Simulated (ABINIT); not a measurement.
# PbSe (Clausthalite) (Fm-3m) in ABINIT: notebook, part 2 of 2

ABINIT 10.8.3 (patched build). Earlier steps stand in the parts before.

## 6. Equation of state, RPBE

run.abi reads:

```
ndtset 7
getwfk -1
scalecart1 3*0.9795861087
scalecart2 3*0.9864848297
scalecart3 3*0.9932883884
scalecart4 3*1.0000000000
scalecart5 3*1.0066227096
scalecart6 3*1.0131594038
scalecart7 3*1.0196128224

pp_dirpath "./"
pseudos "Pb.GGA_PBE-JTH_sp.xml, Se.GGA_PBE-JTH.xml"

acell 3*1.0
rprim
     0.0000000000     5.7837902633     5.7837902633
     5.7837902633     0.0000000000     5.7837902633
     5.7837902633     5.7837902633     0.0000000000
ntypat 2
znucl 82 34
natom 2
typat 1 2
xred
     0.0000000000     0.0000000000     0.0000000000
     0.5000000000     0.5000000000     0.5000000000

ecut 15.0
pawecutdg 30.0

kptopt 1
ngkpt 8 8 8
nshiftk 1
shiftk 0.0 0.0 0.0

ixc 15

nband 9
occopt 3
tsmear 0.05 eV

nstep 100
tolvrs 1.0e-9

iomode 3
prtwf 1
prtden 0
prteig 0
prtebands 0
enunit 1
```

Potentials or basis: JTH PAW PBE v2.0 sp.

Launch:

```console
$ abinit run.abi > log 2>&1
```

run.abo:

```text
.Version 10.8.3 of ABINIT
 DATASET    1 : space group Fm -3 m (#225); Bravais cF (face-center cubic)
================================================================================
 Values of the parameters that define the memory need for DATASET  1.
     intxc =       0    ionmov =       0      iscf =      17    lmnmax =      13
     lnmax =       5     mgfft =      30  mpssoang =       3    mqgrid =    3001
     natom =       2  nloc_mem =       2    nspden =       1   nspinor =       1
    nsppol =       1      nsym =      48    n1xccc =       1    ntypat =       2
    occopt =       3   xclevel =       2
       mpw =        1036          nfft =       27000          nkpt =          29
 PAW method is used; the additional fine FFT grid is defined by:
   mgfftf=        40    nfftf =     64000
================================================================================
================================================================================
[... 71 lines left out ...]
 DATASET    7 : space group Fm -3 m (#225); Bravais cF (face-center cubic)
================================================================================
 Values of the parameters that define the memory need for DATASET  7.
     intxc =       0    ionmov =       0      iscf =      17    lmnmax =      13
     lnmax =       5     mgfft =      30  mpssoang =       3    mqgrid =    3001
     natom =       2  nloc_mem =       2    nspden =       1   nspinor =       1
    nsppol =       1      nsym =      48    n1xccc =       1    ntypat =       2
    occopt =       3   xclevel =       2
       mpw =        1155          nfft =       27000          nkpt =          29
 PAW method is used; the additional fine FFT grid is defined by:
[... 1394 lines left out ...]
            acell      1.0000000000E+00  1.0000000000E+00  1.0000000000E+00 Bohr
           etotal1    -1.3237276504E+01
           etotal2    -1.3239300986E+01
           etotal3    -1.3240931069E+01
           etotal4    -1.3242216769E+01
           etotal5    -1.3243178726E+01
           etotal6    -1.3243843684E+01
           etotal7    -1.3244251244E+01
            fcart1    -0.0000000000E+00 -0.0000000000E+00 -0.0000000000E+00
                      -0.0000000000E+00 -0.0000000000E+00 -0.0000000000E+00
            fcart2    -0.0000000000E+00 -0.0000000000E+00 -0.0000000000E+00
                      -0.0000000000E+00 -0.0000000000E+00 -0.0000000000E+00
            fcart3    -0.0000000000E+00 -0.0000000000E+00 -0.0000000000E+00
                      -0.0000000000E+00 -0.0000000000E+00 -0.0000000000E+00
            fcart4    -0.0000000000E+00 -0.0000000000E+00 -0.0000000000E+00
                      -0.0000000000E+00 -0.0000000000E+00 -0.0000000000E+00
            fcart5    -0.0000000000E+00 -0.0000000000E+00 -0.0000000000E+00
                      -0.0000000000E+00 -0.0000000000E+00 -0.0000000000E+00
[... 38 lines left out ...]
                       0.0000000000E+00  0.0000000000E+00  0.0000000000E+00
           xangst1     0.0000000000E+00  0.0000000000E+00  0.0000000000E+00
                       2.9981702215E+00  2.9981702215E+00  2.9981702215E+00
           xangst2     0.0000000000E+00  0.0000000000E+00  0.0000000000E+00
                       3.0192847920E+00  3.0192847920E+00  3.0192847920E+00
           xangst3     0.0000000000E+00  0.0000000000E+00  0.0000000000E+00
                       3.0401081039E+00  3.0401081039E+00  3.0401081039E+00
           xangst4     0.0000000000E+00  0.0000000000E+00  0.0000000000E+00
                       3.0606499979E+00  3.0606499979E+00  3.0606499979E+00
           xangst5     0.0000000000E+00  0.0000000000E+00  0.0000000000E+00
                       3.0809197940E+00  3.0809197940E+00  3.0809197940E+00
           xangst6     0.0000000000E+00  0.0000000000E+00  0.0000000000E+00
                       3.1009263271E+00  3.1009263271E+00  3.1009263271E+00
           xangst7     0.0000000000E+00  0.0000000000E+00  0.0000000000E+00
                       3.1206779827E+00  3.1206779827E+00  3.1206779827E+00
             xred      0.0000000000E+00  0.0000000000E+00  0.0000000000E+00
                       5.0000000000E-01  5.0000000000E-01  5.0000000000E-01
 Calculation completed.
```

Results:

```
Equilibrium volume : 31.09 Å³/atom (rough: see the caveat)
Bulk modulus       : 44 GPa (rough)
```

Energy against volume, from the lowest point:
```
volume (Å³/atom)  energy (meV/atom)
          26.951              94.90
          27.524              67.35
          28.097              45.17
          28.671              27.68
          29.244              14.59
          29.818               5.55
          30.391               0.00
```

Caveat: pressures at fixed basis lie under the slope of the energies; the minimum lies near or beyond the end of the volumes run; the PAW data sets were made with another functional, which shifts forces and pressure a little; this set keeps more shells in the core, which shifts pressures and gaps.

## 7. Overview

| task | level | potentials or basis | cutoff (eV) | fine-grid cutoff | gap on the mesh (eV) | V0 of scaled cells (Å³/atom) | B0 (GPa) |
| --- | --- | --- | --- | --- | --- | --- | --- |
| band structure | AM05 | JTH PAW PBE v2.0 sp | 408 | 816.342 eV | 0.28 | - | - |
| equation of state | LDA-Teter | JTH PAW LDA v2.0 | 463 | 925.187 eV | - | 27.58 | 57 |
| equation of state | LDA-Teter | JTH PAW LDA v2.0 sp | 408 | 816.342 eV | - | 27.63 | 59 |
| band structure | LDA-PZ | JTH PAW LDA v2.0 | 463 | 925.187 eV | 0.18 | - | - |
| equation of state | RPBE | JTH PAW PBE v2.0 sp | 408 | 816.342 eV | - | - | - |

Alike in all rows: no spin polarisation; cell as given; k mesh 8 × 8 × 8; smearing fermi-dirac 0.05 eV.

Caveats: this set keeps more shells in the core, which shifts pressures and gaps (some runs); pressures at fixed basis lie under the slope of the energies (some runs); the PAW data sets were made with another functional, which shifts forces and pressure a little (some runs); spin-orbit coupling is left out, which as a rule narrows the gap of such compounds by several tenths of an eV (some runs); the minimum lies near or beyond the end of the volumes run (some runs).

Total energies depend on the potentials used, so only differences within one code and one set of settings carry meaning.

## 8. Against experiment

Step 2. Measured gap of PbSe: 0.28 eV (direct; 300 K; a printed reference work, monograph). This calculation gives 0.28 eV (0.00 eV). 2 values of this kind are on record (0.15 to 0.28 eV); this one was drawn at random. Spin-orbit coupling on Pb, Se is left out. The value is that of AM05, without temperature or zero-point motion. Semilocal functionals fall short of measured gaps as a rule.

Step 3. The cell as given is a measured one (28.67 Å³/atom); LDA-Teter puts the equilibrium volume -3.8 % from it, thermal expansion not counted.

Step 4. The cell as given is a measured one (28.67 Å³/atom); LDA-Teter puts the equilibrium volume -3.6 % from it, thermal expansion not counted.

Step 5. Measured gap of PbSe: 0.15 eV (direct; 4.2 K; a printed reference work, monograph). This calculation gives 0.18 eV (+0.03 eV). 2 values of this kind are on record (0.15 to 0.28 eV); this one was drawn at random. Spin-orbit coupling on Pb, Se is left out. The value is that of LDA-PZ on a finite k mesh, which can miss the band edges, without temperature or zero-point motion.
